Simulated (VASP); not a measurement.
# CdTe in VASP: relaxation of the atoms with PBEsol

Aim: the relaxation of the atoms of CdTe with PBEsol.

All numbers are computed with VASP 6.6.1; they aren't measurements. Logs are shortened: lines on timing, memory, paths and dates and some standing lists are left out, and cuts for length are marked.

### 1 The structure

The cell holds a slab with vacuum, 4 atoms: a = 6.410 Å, b = 4.533 Å, c = 18.266 Å, α = 90.00°, β = 90.00°, γ = 90.00°.

### 2 Relaxation of the atoms, PBEsol

Input file INCAR:

```
SYSTEM = CdTe
  ALGO = Fast
  DIPOL = 0.5 0.5 0.500
  EDIFF = 1E-6
  EDIFFG = -0.015
  ENCUT = 520
  GGA = PS
  IBRION = 2
  IDIPOL = 3
  ISIF = 2
  ISMEAR = 0
  KPAR = 8
  LASPH = .TRUE.
  LCHARG = .FALSE.
  LDIPOL = .TRUE.
  LREAL = .FALSE.
  LWAVE = .FALSE.
  NELM = 80
  NSW = 100
  PREC = Accurate
  SIGMA = 0.05
```

Input file KPOINTS:

```
k-points
0
G
  4 6 1
  0 0 0
```

Input file POSCAR:

```
CdTe
1.0
    6.4100000000      0.0000000000      0.0000000000
    0.0000000000      4.5325544670      0.0000000000
    0.0000000000      0.0000000000     18.2662772340
Cd Te
2 2
Direct
    0.5000000000      0.5000000000      0.4379655415
    0.0000000000      0.0000000000      0.5620344585
    0.7500000000      0.0000000000      0.4379655415
    0.2500000000      0.5000000000      0.5620344585
```

Potentials or basis: VASP PAW PBE potentials, release 64 (Cd, Te).

The run is started by

```bash
$ cat potpaw_PBE.64/Cd/POTCAR potpaw_PBE.64/Te/POTCAR > POTCAR
$ mpirun -np 8 vasp_std > vasp.out
```

OUTCAR:

```text
SYSTEM = CdTe
   EDIFF = 1E-6
   EDIFFG = -0.015
   ENCUT = 520
   GGA = PS
   IBRION = 2
   ISIF = 2
   ISMEAR = 0
   LASPH = .TRUE.
   LREAL = .FALSE.
   NELM = 80
   NSW = 100
   PREC = Accurate

 ion  position               nearest neighbor table
   1  0.500  0.500  0.438-   3 2.78   3 2.78   4 2.78
   2  0.000  0.000  0.562-   4 2.78   4 2.78   3 2.78
   3  0.750  0.000  0.438-   1 2.78   1 2.78   2 2.78
   4  0.250  0.500  0.562-   2 2.78   2 2.78   1 2.78

  LATTYP: Found a simple orthorhombic cell.
 ALAT       =     4.5325544670
 B/A-ratio  =     1.4142135625
 C/A-ratio  =     4.0300182528

  Lattice vectors:

 A1 = (   0.0000000000,  -4.5325544670,   0.0000000000)
 A2 = (   6.4100000000,   0.0000000000,   0.0000000000)
 A3 = (   0.0000000000,   0.0000000000,  18.2662772340)

Analysis of symmetry for initial positions (statically):
=====================================================================
 Subroutine PRICEL returns:
 Original cell was already a primitive cell.

 Routine SETGRP: Setting up the symmetry group for a
 simple orthorhombic supercell.

 Subroutine GETGRP returns: Found  4 space group operations
 (whereof  2 operations were pure point group operations)
 out of a pool of  8 trial point group operations.

The static configuration has the point symmetry C_1h.
 The point group associated with its full space group is C_2v.

Analysis of symmetry for dynamics (positions and initial velocities):
=====================================================================
 Subroutine PRICEL returns:
 Original cell was already a primitive cell.

 Routine SETGRP: Setting up the symmetry group for a
 simple orthorhombic supercell.

 Subroutine GETGRP returns: Found  4 space group operations
 (whereof  2 operations were pure point group operations)
 out of a pool of  8 trial point group operations.

The dynamic configuration has the point symmetry C_1h.
 The point group associated with its full space group is C_2v.

 Subroutine INISYM returns: Found  4 space group operations
 (whereof  2 operations are pure point group operations),
 and found     1 'primitive' translations

----------------------------------------------------------------------------------------
[... 135 lines left out ...]

  energy without entropy =       -9.32536716  energy(sigma->0) =       -9.32536716

------------------------ aborting loop because EDIFF is reached ----------------------------------------

  FORCE on cell =-STRESS in cart. coord.  units (eV):
  Direction    XX          YY          ZZ          XY          YZ          ZX
  --------------------------------------------------------------------------------------
  -------------------------------------------------------------------------------------
  Total       -0.8072612     -0.3171133     -0.2781435      0.0000000      0.0000000      0.0000000
  in kB       -2.4371010     -0.9573571     -0.8397083      0.0000000      0.0000000      0.0000000
  external PRESSURE =      -1.4113888 kB  Pullay stress =       0.0000000 kB
[... 95 lines left out ...]
  FREE ENERGIE OF THE ION-ELECTRON SYSTEM (eV)
  ---------------------------------------------------
  free  energy   TOTEN  =        -9.5648211324 eV

  energy  without entropy=       -9.5648211324  energy(sigma->0) =       -9.56482113

[... ionic steps 4 to 21 ...]

--------------------------------------- Ionic step       22  -------------------------------------------

 number of electron      35.9999995 magnetization

------------------------ aborting loop because EDIFF is reached ----------------------------------------
[... 33 lines left out ...]
--------------------------------------- Ionic step       23  -------------------------------------------

 number of electron      35.9999995 magnetization

 dipolmoment           0.000000      0.000000     -0.000000 electrons x Angstroem

------------------------ aborting loop because EDIFF is reached ----------------------------------------

  FORCE on cell =-STRESS in cart. coord.  units (eV):
  Direction    XX          YY          ZZ          XY          YZ          ZX
  --------------------------------------------------------------------------------------
  -------------------------------------------------------------------------------------
  Total       -0.3322726     -0.7693844     -0.0527108      0.0000000      0.0000000      0.0000000
  in kB       -1.0031225     -2.3227519     -0.1591327      0.0000000      0.0000000      0.0000000
  external PRESSURE =      -1.1616690 kB  Pullay stress =       0.0000000 kB
[... 25 lines left out ...]
--------------------------------------- Ionic step       24  -------------------------------------------

 number of electron      35.9999995 magnetization

 dipolmoment           0.000000      0.000000      0.000000 electrons x Angstroem

 Free energy of the ion-electron system (eV)
  ---------------------------------------------------
  ext. energy  EPLUGINS =         0.00000000
  ---------------------------------------------------
  free energy    TOTEN  =       -10.12860482 eV

  energy without entropy =      -10.12860482  energy(sigma->0) =      -10.12860482

 E-fermi :  -3.1403     XC(G=0):  -2.8666

 val. band max:       -3.3664586224   @ k =   0.0000   0.0000   0.0000
 cond. band min:      -1.4144141907   @ k =   0.0000   0.0000   0.0000
 fundamental gap:      1.9520444316
 Fermi energy:        -3.1402769357

 k-point     1 :       0.0000    0.0000    0.0000
  band No.  band energies     occupation
      1     -14.1193      2.00000
      2     -13.7231      2.00000
      3     -11.5916      2.00000
      4     -11.4238      2.00000
      5     -11.4138      2.00000
      6     -11.3697      2.00000
[... 289 lines left out ...]
     21       0.2670      0.00000
     22       0.2670      0.00000

------------------------ aborting loop because EDIFF is reached ----------------------------------------

 vacuum level on the upper side and lower side of the slab       (xc-potential included)        -0.005        -0.005

  FORCE on cell =-STRESS in cart. coord.  units (eV):
  Direction    XX          YY          ZZ          XY          YZ          ZX
  --------------------------------------------------------------------------------------
  -------------------------------------------------------------------------------------
  Total       -0.2780756     -0.8207388     -0.0100352      0.0000000      0.0000000      0.0000000
  in kB       -0.8395032     -2.4777896     -0.0302961      0.0000000      0.0000000      0.0000000
  external PRESSURE =      -1.1158630 kB  Pullay stress =       0.0000000 kB
[... 19 lines left out ...]
  FREE ENERGIE OF THE ION-ELECTRON SYSTEM (eV)
  ---------------------------------------------------
  free  energy   TOTEN  =       -10.1286048214 eV

  energy  without entropy=      -10.1286048214  energy(sigma->0) =      -10.12860482

 reached required accuracy - stopping structural energy minimisation

 vacuum level on the upper side and lower side of the slab         1.926         1.926
```

OSZICAR:

```text
N       E                     dE             d eps       ncg     rms          rms(c)
DAV:   1     0.283253667679E+03    0.28325E+03   -0.11720E+04   528   0.116E+03
DAV:   2     0.180909724125E+02   -0.26516E+03   -0.25898E+03   724   0.253E+02
DAV:   3    -0.965902317028E+01   -0.27750E+02   -0.27653E+02   630   0.976E+01
[... 275 lines left out ...]
RMM:   2    -0.101285762145E+02   -0.17966E-03   -0.20012E-03   528   0.319E-01    0.187E-02
RMM:   3    -0.101286020084E+02   -0.25794E-04   -0.26520E-04   528   0.119E-01    0.158E-02
RMM:   4    -0.101286040686E+02   -0.20602E-05   -0.43706E-05   536   0.481E-02    0.116E-02
RMM:   5    -0.101286045663E+02   -0.49770E-06   -0.10804E-05   533   0.234E-02    0.278E-03
RMM:   6    -0.101286048214E+02   -0.25506E-06   -0.20346E-06   336   0.945E-03
  24 F= -.10128605E+02 E0= -.10128605E+02  d E =-.949132E-04
```

It took 12 min on 8 MPI ranks of Intel Xeon Platinum 8488C (Sapphire Rapids), shared host; peak memory 0.72 GiB.

Results:

| Property | Result |
| --- | --- |
| Free energy | -10.1286 eV |
| Energy gained by relaxing | 200.8 meV/atom |
| Ionic steps | 24 |
| Largest force after relaxing | 0.003 eV/Å |
| Band gap on the k mesh | 1.95 eV, direct |

Forces in eV/Å, atoms in the order of the input:
```
Cd   0.002  0.000 -0.003
Cd   0.002  0.000  0.003
Te  -0.002  0.000  0.002
Te  -0.002  0.000 -0.002
```

Step by step:
```tsv
step	energy change (eV)	largest force (eV/Å)	pressure (GPa)
1	0.0000	0.6911	-0.14
2	-0.0742	0.6559	-0.09
3	-0.2395	0.7029	0.05
4	-0.3758	1.1188	0.23
5	-0.4514	1.0384	0.15
6	-0.6385	0.7195	-0.12
7	-0.7220	0.5364	-0.63
8	-0.7458	0.3478	-0.47
9	-0.7461	0.3632	-0.48
10	-0.7606	0.2931	-0.42
11	-0.7788	0.1877	-0.30
12	-0.7739	0.3774	-0.02
13	-0.7837	0.1950	-0.19
14	-0.7931	0.0916	-0.14
15	-0.7957	0.0852	-0.09
16	-0.7957	0.0946	-0.09
17	-0.7977	0.0779	-0.09
18	-0.8017	0.0360	-0.10
19	-0.8020	0.0695	-0.12
20	-0.8031	0.0219	-0.10
21	-0.8031	0.0380	-0.11
22	-0.8031	0.0242	-0.11
23	-0.8031	0.0302	-0.12
24	-0.8032	0.0032	-0.11
```

Final structure:
```
CELL_PARAMETERS angstrom
6.41000 0.00000 0.00000
0.00000 4.53255 0.00000
0.00000 0.00000 18.26628
ATOMIC_POSITIONS crystal
Cd 0.53539 0.50000 0.48070
Cd 0.03539 0.00000 0.51930
Te 0.71461 0.00000 0.42020
Te 0.21461 0.50000 0.57980
```

Levels at points of the mesh, in eV from the valence-band top:
```csv
k point,band 15,band 16,band 17,band 18,band 19,band 20,band 21,band 22
"(0.00, 0.00, 0.00)",-1.18,-1.17,-0.93,0.00,1.95,2.41,2.80,4.81
"(0.50, 0.00, 0.00)",-0.62,-0.62,-0.61,-0.61,2.37,2.37,4.03,4.03
"(0.00, 0.50, 0.00)",-1.62,-1.62,-0.98,-0.98,2.69,2.69,3.26,3.26
"(0.50, 0.50, 0.00)",-1.46,-1.46,-1.28,-1.28,3.06,3.06,3.63,3.63
```

Caveat: the PAW data sets were made with another functional, which shifts forces and pressure a little; spin-orbit coupling is left out, which moves the levels of the heavy elements.
